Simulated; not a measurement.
Crystal: SiO2 (Cristobalite).

```
Si O
1.0
     4.98200    0.00000    0.00000
     0.00000    4.98200    0.00000
     0.00000    0.00000    6.96300
Si O
4 8
Direct
  0.79897 0.20103 0.75000
  0.70103 0.70103 0.50000
  0.20103 0.79897 0.25000
  0.29897 0.29897 0.00000
  0.10347 0.23989 0.82187
  0.26011 0.60347 0.07187
  0.89653 0.76011 0.32187
  0.73989 0.39653 0.57187
  0.60347 0.26011 0.92813
  0.76011 0.89653 0.67813
  0.39653 0.73989 0.42813
  0.23989 0.10347 0.17813
```

Below is the output of the program for this cell. Logs are shortened: lines on timing, memory, paths and dates and some standing lists are left out, and cuts for length are marked.

```text
Warning: RAYON_NUM_THREADS=4 ignored (pool sized by the plan → 4); use --threads N
scf.n_extra_bands = 30 over 32 filled bands (N_el = 64.0): the run solves 62 bands
Engine: dft, aarch64-unknown-linux-gnu
Pseudopotentials: kind: nc
Pseudopotential: Si, nc, valence charge 4, recommended cutoff 489.804952 eV (normal), Si.nc.paw
Pseudopotential: O, nc, valence charge 6, recommended cutoff 1240 eV (normal), O.nc.paw
Functional definition: PBE
  parameter kappa = 0.804
  parameter beta = 0.06672455060314922
  exchange = pbe_x(kappa = kappa, mu = beta*pi^2/3)
  correlation = pbe_c(beta = beta)
Crystal: 12 atoms, lattice volume = 172.824 Å³
[... 36 lines left out ...]
  E_ewald      = -2175.829413
  E_smearing   = -0.000000  (= −TS)
  E_closure    = -0.000000  (closes the sum)
  Σ components = -4187.838960   (vs F -4187.838960, Δ=0.00e0)
--- Forces (eV/Å), atoms counted from 1 ---
  atom   1  Si     0.10919868    -0.10919868    -0.00000000
  atom   2  Si    -0.10919868    -0.10919868     0.00000000
  atom   3  Si    -0.10919868     0.10919868    -0.00000000
  atom   4  Si     0.10919868     0.10919868     0.00000000
  atom   5  O      0.09287577    -0.07930254    -0.38844912
  atom   6  O      0.07930254     0.09287577    -0.38844912
  atom   7  O     -0.09287577     0.07930254    -0.38844912
  atom   8  O     -0.07930254    -0.09287577    -0.38844912
  atom   9  O      0.09287577     0.07930254     0.38844912
  atom  10  O      0.07930254    -0.09287577     0.38844912
  atom  11  O     -0.09287577    -0.07930254     0.38844912
  atom  12  O     -0.07930254     0.09287577     0.38844912
  max |Σ_I F_I| component: 5.55e-17 eV/Å
--- Stress (GPa, compression-positive) ---
        6.206867       0.000000      -0.000000
        0.000000       6.206867      -0.000000
       -0.000000      -0.000000       6.836304
  P = ⅓ Tr σ = 6.4167 GPa (64.167 kbar)
--- Band table (eV; the first three rows and the last of 30) ---
  k-point 0: bands = ["-18.1267", "-17.2203", "-17.2203", "-16.0437", "-15.9919", "-15.9886", "-15.9756", "-15.9756", "-8.2086", "-6.0857", "-6.0857", "-4.4866", "-4.3641", "-4.3641", "-3.8731", "-3.7076", "-1.6356", "-1.6189", "-1.6189", "-1.0679", "-0.9802", "-0.7111", "-0.4931", "-0.4506", "-0.4506", "0.0209", "0.0209", "0.1416", "0.6772", "1.0657", "1.0657", "1.3331", "7.1060", "10.2124", "10.2124", "10.6153", "10.6153", "11.0285", "11.3543", "12.5110", "12.5258", "12.5258", "12.7468", "12.8633", "13.1624", "13.6241", "13.6241", "14.0951", "14.0951", "14.5527", "14.8437", "15.2517", "15.9213", "15.9213", "15.9947", "16.9616", "17.3293", "17.8317", "18.2289", "18.4639", "18.4639", "19.0177"]
  k-point 1: bands = ["-18.0633", "-17.5884", "-16.8157", "-16.1499", "-15.9901", "-15.9861", "-15.9794", "-15.9761", "-8.0308", "-6.8503", "-5.3851", "-4.5784", "-4.3364", "-4.2555", "-3.9762", "-3.8113", "-1.5911", "-1.5794", "-1.4950", "-1.0132", "-0.9100", "-0.6885", "-0.6451", "-0.5329", "-0.4898", "-0.3600", "0.2656", "0.4672", "0.7234", "0.8745", "1.0337", "1.2186", "7.4498", "9.4444", "10.4234", "10.7591", "11.0360", "11.0805", "11.1848", "12.2084", "12.2890", "12.5624", "12.6792", "12.8173", "13.3098", "13.4731", "13.8590", "14.0437", "14.1778", "14.5298", "14.8959", "15.1939", "15.5432", "16.4537", "16.4777", "16.7020", "17.6020", "17.8051", "18.0617", "18.3804", "18.4509", "18.9039"]
  k-point 2: bands = ["-17.8785", "-17.8785", "-16.4332", "-16.4332", "-15.9852", "-15.9852", "-15.9806", "-15.9806", "-7.5422", "-7.5422", "-4.8685", "-4.8685", "-4.1818", "-4.1818", "-4.0424", "-4.0424", "-1.5390", "-1.5390", "-1.1932", "-1.1932", "-0.7579", "-0.7579", "-0.5995", "-0.5995", "-0.5977", "-0.5977", "0.5492", "0.5492", "0.8249", "0.8249", "0.9411", "0.9411", "8.3374", "8.3374", "10.8439", "10.8439", "11.0202", "11.0202", "11.7653", "11.7653", "11.9686", "11.9686", "12.9147", "12.9147", "13.3959", "13.3959", "13.6950", "13.6950", "14.8154", "14.8154", "15.1791", "15.1791", "15.5504", "15.5504", "16.9303", "16.9303", "17.8786", "17.8786", "17.9321", "17.9321", "18.8709", "18.8709"]
  k-point 29: bands = ["-17.1828", "-17.1828", "-17.1828", "-17.1828", "-16.0545", "-16.0545", "-16.0545", "-16.0545", "-6.1026", "-6.1026", "-6.1026", "-6.1026", "-3.7561", "-3.7561", "-3.7561", "-3.7561", "-1.6595", "-1.6595", "-1.6595", "-1.6595", "-0.9133", "-0.9133", "-0.9133", "-0.9133", "-0.0175", "-0.0175", "-0.0175", "-0.0175", "0.6992", "0.6992", "0.6992", "0.6992", "10.6268", "10.6268", "10.6268", "10.6268", "11.2103", "11.2103", "11.2103", "11.2103", "11.8038", "11.8038", "11.8038", "11.8038", "14.2908", "14.2908", "14.2908", "14.2908", "14.5706", "14.5706", "14.5706", "14.5706", "16.3517", "16.3517", "16.3517", "16.3517", "17.8186", "17.8186", "17.8186", "17.8186", "19.3920", "19.3920"]
```

Task: Write the input and the command behind it.

Result: Band structure with PBE, no spin polarisation. The files as run (others can give the same):

input.yaml
```yaml
crystal:
  lattice:
    - [4.982, 0.0, 0.0]
    - [0.0, 4.982, 0.0]
    - [0.0, 0.0, 6.963]
  atoms:
    - { symbol: Si, position: [0.79897, 0.20103, 0.75] }
    - { symbol: Si, position: [0.70103, 0.70103, 0.5] }
    - { symbol: Si, position: [0.20103, 0.79897, 0.25] }
    - { symbol: Si, position: [0.29897, 0.29897, 0.0] }
    - { symbol: O, position: [0.10347, 0.23989, 0.82187] }
    - { symbol: O, position: [0.26011, 0.60347, 0.07187] }
    - { symbol: O, position: [0.89653, 0.76011, 0.32187] }
    - { symbol: O, position: [0.73989, 0.39653, 0.57187] }
    - { symbol: O, position: [0.60347, 0.26011, 0.92813] }
    - { symbol: O, position: [0.76011, 0.89653, 0.67813] }
    - { symbol: O, position: [0.39653, 0.73989, 0.42813] }
    - { symbol: O, position: [0.23989, 0.10347, 0.17813] }
hamiltonian:
  xc: pbe
  pseudopotentials: { kind: nc }
kpoints:
  mp_grid: { grid: [6, 6, 4] }
  band_path:
    path:
      - [[0.0, 0.0, 0.0], [0.0, 0.5, 0.0], [0.5, 0.5, 0.0], [0.0, 0.0, 0.0], [0.0, 0.0, 0.5], [0.0, 0.5, 0.5], [0.5, 0.5, 0.5], [0.0, 0.0, 0.5]]
      - [[0.0, 0.5, 0.0], [0.0, 0.5, 0.5]]
      - [[0.5, 0.5, 0.0], [0.5, 0.5, 0.5]]
    npoints: 10
scf:
  occupations: { method: fermi_dirac, width: 0.05 }
  n_extra_bands: 30
output:
  forces: true
  stress: true
  eigenvalues: true
  fatbands: false
  write_density: true
  write_potential: true
  elf: true
  volumetric_format: npy
```

Potentials or basis: NC.
Launch:
```sh
$ dft run input.yaml --threads 4 --pin off --max-ram 11264MiB --backend cpu --events-out ev --progress --plain --runs-dir out
```

Caveat: the cell was measured hot, at 340 K.

Cost: the PBE band structure behind this (12 atoms in its input) needed 1.8 min on 4 threads of Arm Neoverse V2, with a peak memory of 3.4 GiB. The host was shared, so the time is rough. The program was a development build.
